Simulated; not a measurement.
Run this with the program's Python interface and show what comes out.

The script, `edit_tls.py`:
```python
"""Keys set on an Input object, for TlS."""

import dft
import numpy as np

FUNCTIONAL = "revpbe"
CUTOFF_EV = 530
MESH = (4, 4, 4)
OCCUPATIONS = "cold"
SMEARING_WIDTH = 0.05


def main() -> None:
    vectors = np.array([
        [3.5956, 0.0, 0.0],
        [0.0, 3.5956, 0.0],
        [0.0, 0.0, 3.5956],
    ])
    system = (
        dft.Lattice.of(vectors)
        .atom("Tl", (0.5, 0.5, 0.5))
        .atom("S", (0.0, 0.0, 0.0))
    )

    calculation = (
        system.calculation()
        .functional(FUNCTIONAL)
        .pseudopotentials("paw")
        .basis(CUTOFF_EV, density_ratio=6)
        .kpoints(*MESH, shift=0.5)
        .occupations(OCCUPATIONS, width=SMEARING_WIDTH)
        .band_table()
    )
    typed = calculation.input()
    rows = []
    for value in [2, 5, 10]:
        edited = typed.set(dft.key.scf.mixing.ndim, value)
        summary = dft.Session.from_dict(edited).plan().execute().report
        rows.append((value, summary["free_energy_ev"], summary["n_iterations"], len(summary["eigenvalues_ev"][0]) if "eigenvalues_ev" in summary else 0))
    for row in rows:
        print("; ".join(f"{name} = {round(v, 4) if isinstance(v, float) else v}" for name, v in zip(["history", "F eV", "iterations", "bands listed"], row)))
    print(edited.to_yaml())


if __name__ == "__main__":
    main()
```

Output of `python edit_tls.py`:
```text
history = 2; F eV = -12359.3912; iterations = 6; bands listed = 14
history = 5; F eV = -12359.3912; iterations = 5; bands listed = 14
history = 10; F eV = -12359.3912; iterations = 5; bands listed = 14
crystal:
  lattice:
    - [3.5956, 0.0, 0.0]
    - [0.0, 3.5956, 0.0]
    - [0.0, 0.0, 3.5956]
  atoms:
    - { symbol: Tl, position: [0.5, 0.5, 0.5] }
    - { symbol: S, position: [0.0, 0.0, 0.0] }
basis:
  ecutwfc: 530.0
  ecutrho_ratio: 6
kpoints:
  mp_grid:
    grid: [4, 4, 4]
    shift: [0.5, 0.5, 0.5]
hamiltonian:
  xc: revpbe
  pseudopotentials:
    kind: paw
scf:
  occupations:
    method: cold
    width: 0.05
  mixing:
    ndim: 10
output:
  eigenvalues: true
```

Reading the output:
- These settings explore the input space; cutoff and mesh may be short of convergence.
- For a metal this k-point mesh is coarse: on a finer one energies can move by several to tens of meV an atom and pressures by half a GPa or more, differences at one mesh by less.
- Spin-orbit coupling, which matters for elements this heavy, is left out.
- This cell is a computed structure, which may not be the phase found in nature.
- It ran for 4.5 s on 1 thread of Intel(R) Xeon(R) Platinum 8259CL CPU @ 2.50GHz (Skylake/Cascade Lake), on a shared host, peak memory 0.39 GiB.

(Lines on the test bed's own set-up are left out of the output.)
